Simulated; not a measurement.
# GaFe3 (Pm-3m)

The calculation used DFT PBEsol, scalar-relativistic, plane waves, PAW.

Plane waves to 420 eV, a k mesh through Γ of 12×12×12 on the computed 4-atom cell and Gaussian smearing (0.10 eV); collinear spin from starting moments 0 2.55 2.55 2.55 μB.

The structure is relaxed at this level of theory with its symmetry kept. Whether it is the stable form of this composition wasn't checked.

It takes space group Pm-3m (No. 221, cubic). The conventional cell has a = 3.598 Å, b = 3.598 Å, c = 3.598 Å, α = 90.00°, β = 90.00°, γ = 90.00°. Around Ga (site symmetry m-3m) lie 12 Fe at 2.54 Å. Fe (site symmetry 4/mmm) is surrounded by 8 Fe at 2.54 Å and 4 Ga at 2.54 Å.

* Volume per atom: 11.65 Å³
* Formation energy from the elements' standard states (uncorrected): -0.136 eV/atom
* Kohn–Sham band gap: none (metal)
* Density of states at the Fermi level: 1.87 states/eV per cell
* Löwdin character within 0.5 eV of the Fermi level: Fe 3d 87 %
* Bulk modulus: 188 GPa
* Its pressure derivative: 4.1
* Bader charges (e): Ga (1 in the cell) 0.02, Fe (3 in the cell) -0.01
* Total moment: 6.83 μB per cell
* Site moments (μB; atoms counted from 1 over the whole cell): Ga (atom 1) -0.09, Fe (atom 2) 2.32, Fe (atom 3) 2.32, Fe (atom 4) 2.32

Only this magnetic start was tried.

Time and hardware: 11 of the runs behind this needed 3.7 s to 1.7 min of wall time each (median 30 s), on 1 to 4 threads of Arm Neoverse V1 (where recorded). Among them: PBEsol single point (7 runs), 28 to 39 s each on one thread; PBEsol cell relaxation, 1.7 min on one thread. Each time covers all that its run computed. Some hosts were shared with other jobs. The program was a development build.
